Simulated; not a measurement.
# What is wrong with this input? (TiAl2)

The input below was meant for crystalline TiAl2, with r2SCAN, plane waves and PAW.

```yaml
crystal:
  lattice:
    - [1.97955, -6.0472, 0.0]
    - [1.97955, 6.0472, 0.0]
    - [0.0, 0.0, 4.0315]
  atoms:
    - { symbol: Ti, position: [0.649, 0.351, 0.0] }
    - { symbol: Ti, position: [0.351, 0.649, 0.0] }
    - { symbol: Al, position: [0.0, 0.0, 0.0] }
    - { symbol: Al, position: [0.824, 0.176, 0.5] }
    - { symbol: Al, position: [0.176, 0.824, 0.5] }
    - { symbol: Al, position: [0.5, 0.5, 0.5] }
basis:
  ecutwfc: 500
kpoints:
  mp_grid: { grid: [10, 10, 10] }
hamiltonian:
  xc: r2scan
scf:
  occupations: { method: fixed }
output:
  forces: true
  stress: true
  eigenvalues: true
```

Command:

```bash
dft run input.yaml --threads 1 --pin off --max-ram 2560MiB --backend cpu --events-out ev --progress --plain --runs-dir out
```

From the log (HF is the Harris–Foulkes energy, dr2 the density residual in eV):

```text
Pseudopotential: Ti, paw, valence charge 12, recommended cutoff 500 eV (meta_gga)
Pseudopotential: Al, paw, valence charge 3, recommended cutoff 500 eV (meta_gga)
Crystal: 6 atoms, lattice volume = 96.520 Å³
Basis set: ecut = 500 eV, 2467 PW (Γ), exchange–correlation on 192×192×120 points (64 copies of the dense FFT grid, shifted against one another)
Bands: 24, of which v1, the nominal top of the filled ones, is band 18 counted from 1 (17 counted from 0)
Symmetry: 8 space group operations
Space group: Cmmm (ITA 65), of the structure as read, at distance tolerance 4.6e-5 Å
k-points: 186 of 1000
PAW frozen core: Ti, regenerated for the run's functional (the file was generated under x = pbe(κ = 0.804, μ = 0.2195), c = pbe(β = 0.0667))
PAW frozen core: Al, regenerated for the run's functional (the file was generated under x = pbe(κ = 0.804, μ = 0.2195), c = pbe(β = 0.0667))
Initial density: superposition of atomic densities, corrected by the library's trained network
SCF iter   1: HF=-7172.908889 eV  Δρ=1.15e-2  dr2=1.42e-1  dr2_τ=4.32e-2
SCF iter   2: HF=-7172.980480 eV  Δρ=4.26e-3  dr2=2.67e-2  dr2_τ=3.64e-3
SCF iter   3: HF=-7172.978338 eV  Δρ=2.17e-3  dr2=4.77e-3  dr2_τ=1.20e-4
SCF iter   4: HF=-7172.978342 eV  Δρ=2.51e-4  dr2=5.41e-5  dr2_τ=4.65e-6
SCF iter   5: HF=-7172.978340 eV  Δρ=7.43e-5  dr2=5.25e-6  dr2_τ=2.14e-7
SCF iter   6: HF=-7172.978341 eV  Δρ=1.53e-5  dr2=2.68e-7  dr2_τ=1.10e-8
SCF iter   7: F=-7172.978342 eV  HF=-7172.978342 eV  Δρ=5.17e-6  dr2=2.98e-8  dr2_τ=4.53e-10
SCF 1 converged in 7 iterations: F = -7172.978342 eV  dr2 = 2.98e-8
SCF converged after 7 iterations
Free energy (F): -7172.978342 eV
E sigma→0 (E₀):  -7172.978342 eV
Fermi energy:    10.721994 eV
--- Forces (eV/Å), atoms counted from 1 ---
  atom   1  Ti    -0.00000000    -0.80729767     0.00000000
  atom   2  Ti     0.00000000     0.80729767     0.00000000
  atom   3  Al    -0.00000000     0.00000000     0.00000000
  atom   4  Al     0.00000000    -0.19319244     0.00000000
  atom   5  Al    -0.00000000     0.19319244     0.00000000
  atom   6  Al    -0.00000000    -0.00000000     0.00000000
--- Stress (GPa, compression-positive) ---
       -0.675264      -0.000000       0.000000
       -0.000000      -1.133329       0.000000
        0.000000       0.000000      -3.086427
  P = ⅓ Tr σ = -1.6317 GPa (-16.317 kbar)
```

Question: What is the cause?
A. A cutoff meant in rydberg typed as eV
B. An SCF threshold too tight for the iterations allowed
C. Fixed occupations on a metal
D. A cutoff far under the potentials' need
E. Lattice vectors converted from bohr twice

Answer: C. Bands cross the Fermi level, so no fixed count of filled bands holds at every k-point. The cure is a smearing.

Fix:

```diff
 scf:
-  occupations: { method: fixed }
+  occupations: { method: gaussian, width: 0.1 }
```

The mended run converges, with a pressure of -1.82 GPa, a largest force of 0.968 eV/Å. The faulty run's energy lay 21.2 meV per atom higher. The faulty run also carried warnings: band overlap at count; metallic iterate.

The mended run took 66 s on 1 thread of Arm Neoverse V1, with other jobs on the host, peak memory 0.9 GiB.